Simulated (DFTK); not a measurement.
# TiS under changes of volume

One of the cells (14.870 Å³/atom); the others are scaled copies at fixed shape and fractional positions:

```
CELL_PARAMETERS angstrom
3.26717 0.00000 0.00000
-1.63359 2.82945 0.00000
0.00000 0.00000 3.21706
ATOMIC_POSITIONS crystal
Ti 0.66667 0.33333 0.00000
S 0.00000 0.00000 0.50000
```

The cell comes from a database or a generator and needn't be the stable form of this composition.

```yaml
Program: DFTK 0.8.2
Functional: PBEsol
Potentials_or_basis: dojo.nc.sr.pbesol.v0_4_1.standard.upf (PBEsol)
Cutoff: 1143 eV
k_mesh: 9 × 9 × 8
Occupations: fermi-dirac, width 0.05 eV
Spin: no spin polarisation
```

| volume (Å³/atom) | energy over the lowest point (meV/atom) | pressure (GPa) |
| --- | --- | --- |
| 13.978 | 4.13 | 4.0 |
| 14.275 | 0.00 | 0.5 |
| 14.572 | 2.12 | -2.7 |
| 14.870 | 9.82 | -5.5 |
| 15.167 | 22.51 | -8.1 |
| 15.465 | 39.67 | -10.4 |
| 15.762 | ? | ? |

Q: What does the run at 15.762 Å³/atom give?

A: Energy over the lowest point 60.81 meV/atom; pressure -12.4 GPa.

Worked out: A Birch-Murnaghan fit of order 3 (a polynomial in V^(-2/3)) to the other rows has its minimum at 14.32 Å³/atom with B0 = V·E''(V) = 160 GPa and B' = 4.5 at fixed shape and positions, which overstates the stiffness. It gives 60.75 meV/atom at 15.762 Å³/atom, against the run's 60.81, and -dE/dV = -12.4 GPa, against -12.4.

Energies are extrapolated to zero smearing.

Time and hardware: 7 timed runs behind this (PBEsol single point; inputs of 2 atoms) took 74 to 82 s of wall time each (median 81 s), on one thread of Intel Xeon 6975P-C (Granite Rapids). Launch command: `julia --threads=1 run.jl`. The hosts were shared with other jobs, which can slow a run.
